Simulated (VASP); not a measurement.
Runs of VASP 6.6.1 on NiH. It takes space group Fm-3m (No. 225, cubic). Conventional cell: a = 3.677 Å, b = 3.677 Å, c = 3.677 Å, α = 90.00°, β = 90.00°, γ = 90.00°. Ni (site symmetry m-3m) has 6 H at 1.84 Å as nearest neighbours. Around H (site symmetry m-3m) lie 6 Ni at 1.84 Å. The cell comes from a database or a generator and needn't be the stable form of this composition.

```tsv
task	level	potentials or basis	spin	U	fixed moment (μB)	cell	smearing	k mesh for the DOS	occupations for the DOS	gap on the mesh (eV)	pressure (GPa)	moment (μB)
single point	r2SCAN+D4+U	VASP PAW PBE potentials, release 64 (Ni, H)	collinear, typed start	Ni d U = 5.0 eV	-	as given	methfessel-paxton 0.1 eV	-	-	none	-15.4	0.00
density of states	LDA+U	VASP PAW LDA potentials, release 64 (Ni, H)	collinear, typed start	Ni d U = 5.3 eV	-	as given	fermi-dirac 0.05 eV	18 × 18 × 18	tetrahedron	-	-	0.00
single point	PBE	VASP PAW PBE potentials, release 64 (Ni, H)	collinear, typed start	-	-	volume scaled by 1.04	fermi-dirac 0.05 eV	-	-	none	-0.5	0.00
single point	PBE+D4+U	VASP PAW PBE potentials, release 64 (Ni, H)	collinear, zero start	Ni d U = 6.0 eV	0.0	as given	tetrahedron	-	-	-	(a)	0.00
single point	PBE	VASP PAW PBE potentials, release 64 (Ni, H)	collinear, typed start	-	-	as given	fermi-dirac 0.05 eV	-	-	none	7.9	0.00
```

Alike in all rows: k mesh 12 × 12 × 12; cutoff (eV) 520.

Fill in the values left out.

(a) -15.8.

Caveats: the U is typed as a test and isn't derived for this compound (some runs); the PAW data sets were made with another functional, which shifts forces and pressure a little (some runs); pairwise dispersion overbinds metals, which lowers pressure and volume (some runs); tetrahedron occupations give inexact forces and stress in metals (some runs); the total moment is fixed, so each spin has its own Fermi level (some runs).

A gap of «none» marks a metal or a gap under the smearing width.

Time and hardware: 5 timed runs behind this (inputs of 2 atoms) took 18 s to 1.8 min of wall time each (median 19 s), on one MPI rank of various AMD EPYC and Intel Xeon processors. Among them: PBE+D4+U single point, 18 s; PBE single point (2 runs), 19 s each; r2SCAN+D4+U single point, 1.8 min. Launch command: `mpirun -np 1 vasp_std > vasp.out`. This isn't a like-for-like benchmark. The hosts were shared with other jobs, which can slow a run.
